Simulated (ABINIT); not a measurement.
A run of ABINIT 10.8.3 (patched build):

File run.abi:

```
ndtset 2

pp_dirpath "./"
pseudos "Fe.LDA_PW-JTH.xml, Ti.LDA_PW-JTH.xml"

acell 5.6238249469 5.6238249469 5.6238249469
rprim
     1.0000000000     0.0000000000     0.0000000000
     0.0000000000     1.0000000000     0.0000000000
     0.0000000000     0.0000000000     1.0000000000
ntypat 2
znucl 26 22
natom 2
typat 1 2
xred
     0.0000000000     0.0000000000     0.0000000000
     0.5000000000     0.5000000000     0.5000000000

ecut 17.0
pawecutdg 34.0

ixc -1009

occopt 3
tsmear 0.05 eV

nsppol 2
spinat
     0.0000000000     0.0000000000     3.0000000000
     0.0000000000     0.0000000000     1.0000000000

nstep 100

iomode 3
prtwf 0
prteig 0
prtebands 0
enunit 1
prtden1 1
prtvha1 1
prtvclmb1 1
prtpot1 1

kptopt1 1
ngkpt1 9 9 9
nshiftk1 1
shiftk1 0.0 0.0 0.0
nband1 19
tolvrs1 1.0e-9

iscf2 -2
getden2 1
nband2 23
nbdbuf2 2
tolwfr2 1.0e-12
kptopt2 -5
ndivsm2 5
prteig2 1
kptbounds2
     0.0000000000     0.0000000000     0.0000000000
     0.0000000000     0.5000000000     0.0000000000
     0.5000000000     0.5000000000     0.0000000000
     0.0000000000     0.0000000000     0.0000000000
     0.5000000000     0.5000000000     0.5000000000
     0.0000000000     0.5000000000     0.0000000000
```

Potentials or basis: JTH PAW LDA v2.0.

Run with:

```console
$ abinit run.abi > log 2>&1
```

Hardware: 1 thread of Arm Neoverse V2, with other jobs on the host.

Estimate the wall time of this run.

It took 51 s on 1 thread of Arm Neoverse V2, with other jobs on the host, peak memory 0.1 GiB. Counts: scf iterations 23, mpi ranks 1, k points 35, bands 19, plane waves 611.
